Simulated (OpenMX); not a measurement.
Runs of OpenMX 3.8.5 on SiO2. Symmetry: R32, No. 155, trigonal system. The conventional cell has a = 8.158 Å, b = 8.158 Å, c = 8.054 Å, α = 90.00°, β = 90.00°, γ = 120.00°. Si (site symmetry 2) is surrounded by 4 O at 1.65 to 1.67 Å. O (site symmetry 2) has 2 Si at 1.65 Å as nearest neighbours. O (site symmetry 2) is surrounded by 2 Si at 1.67 Å. The cell comes from a database or a generator and needn't be the stable form of this composition.

```tsv
cell	gap on the mesh (eV)	pressure (GPa)	largest force (eV/Å)
R32, 17.19 Å³/atom	(a)	-3.6	(b)
R32, 15.92 Å³/atom	6.34	7.5	1.03
R32, 15.28 Å³/atom	6.62	15.0	1.66
R32, 14.01 Å³/atom	7.07	(c)	3.28
R32, 14.64 Å³/atom	6.87	24.0	2.41
```

Alike in all rows: task single point; level PBE; potentials or basis OpenMX 2013 PBE set, Si7.0-s2p2d1, O6.0-s2p2d1, grid cutoff 400 Ry; no spin polarisation; k mesh 5 × 5 × 5; smearing fermi-dirac 0.05 eV.

Problem. Fill in the values left out.

Solution. (a) 5.68; (b) 0.68; (c) 35.1.

Caveats: an odd mesh through Γ misses points on the zone boundary, where band edges often lie; the basis of atomic orbitals isn't converged, which shifts pressures, moduli and gaps; forces of over 1 eV/Å show positions far from the minimum, so gaps and moduli don't describe the material at rest (some runs).

Cost: 5 timed runs behind this (PBE single point; inputs of 9 atoms) needed 2.4 to 2.7 min of wall time each (median 2.6 min), on one thread of Arm Neoverse V2. Launch command: `openmx SiO2.dat -nt 1 > SiO2.std`. The hosts were shared with other jobs.
